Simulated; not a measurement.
CeAg2Ge2, 5 atoms in the cell. The structure is tetragonal, space group I4/mmm (No. 139). The conventional cell has a = 4.300 Å, b = 4.300 Å, c = 10.980 Å, α = 90.00°, β = 90.00°, γ = 90.00°. Ce (site symmetry 4/mmm) is surrounded by 8 Ge at 3.31 Å and 8 Ag at 3.49 Å. Ag (site symmetry -4m2) is surrounded by 4 Ge at 2.58 Å. Around Ge (site symmetry 4mm) lie 4 Ag at 2.58 Å and 1 Ge at 2.64 Å. 

* Program: an electronic-structure code
* Task: relaxation of cell and atoms
* Functional: PBE
* Dispersion: D3(BJ)
* Potentials or basis: built-in PAW
* Cutoff: 420 eV (not typed: the program's choice for these potentials)
* k mesh: 9 × 9 × 9
* Occupations: fermi-dirac, width 0.05 eV
* Spin: collinear spin, ferromagnetic start
* Starting moments: [1.0, 0.0, 0.0, 0.0, 0.0] μB

Potentials or basis: built-in PAW.

The run is started by

```console
$ dft run input.yaml --threads 2 --pin off --max-ram 5632MiB --backend cpu --events-out ev --progress --plain --runs-dir out
```

Hardware: 2 threads of Intel(R) Xeon(R) 6975P-C (Granite Rapids), on a shared host.

Problem. How long does it take, and how much memory?

Solution. Wall time 110 s on 2 threads of Intel(R) Xeon(R) 6975P-C (Granite Rapids), on a shared host, peak memory 0.85 GiB. Counts: scf iterations 71, plane waves 1963, k points 75, bands 49, ion steps 7.
